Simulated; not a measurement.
Runs of the program on MnO2. It takes space group P-3m1 (No. 164, trigonal). Conventional cell: a = 2.857 Å, b = 2.857 Å, c = 4.601 Å, α = 90.00°, β = 90.00°, γ = 120.00°. Around Mn (site symmetry -3m) lie 6 O at 1.90 Å. O (site symmetry 3m) has 3 Mn at 1.90 Å as nearest neighbours. Measurements of this composition are mostly on another form, of space group No. 136.

| task | level | cell | k mesh | points for each segment of the path | mesh quality | gap on the mesh (eV) | pressure (GPa) | moment (μB) | relaxed volume (Å³/atom) | largest force (eV/Å) |
| --- | --- | --- | --- | --- | --- | --- | --- | --- | --- | --- |
| relaxation of cell and atoms | PBE0 | relaxed | 6 × 6 × 4 | - | coarse | 4.67 | 0.0 | 3.00 | 12.61 | - |
| band structure | HSE06 | as given | 8 × 8 × 4 | 4 | not flagged | 3.50 | (a) | 3.00 | - | 0.44 |
| band structure | PBE0 | as given | 8 × 8 × 4 | 4 | not flagged | 4.26 | -3.1 | 3.00 | - | 0.45 |
| relaxation of cell and atoms | HSE06 | relaxed | 6 × 6 × 4 | - | coarse | (b) | 0.0 | 3.00 | 12.63 | - |

Alike in all rows: potentials or basis built-in PAW; spin collinear, ferromagnetic start; cutoff (eV) 420; smearing fermi-dirac 0.05 eV.

Problem. Estimate the missing entries.

Solution. (a) -3.0; (b) 3.90.

Caveats: some runs use coarse meshes; the magnetic or orbital state may not be the lowest; a cell with one magnetic atom can't hold antiferromagnetic order, which such compounds often take; the PAW data sets come from PBE, with cores solved anew for the run's functional, which leaves a small shift of forces and pressure; the volume moved by over 15 % (some runs); the plane-wave basis is chosen anew once the cell has moved, so the energies of steps on either side of that aren't comparable (some runs); the thresholds are loose for stress (some runs).

A k mesh can miss the band edges.

Wall time of the runs with 3 atoms in the input: HSE06 band structure, 75 s; PBE0 band structure, 1.9 min; HSE06 cell relaxation, 6.9 min; PBE0 cell relaxation, 7.7 min. They ran on one NVIDIA H100 GPU, with 2 threads of AMD EPYC 7R13 (Zen 3). Each time covers all that its run computed. The hosts were shared, so the times are rough. The program was a development build.
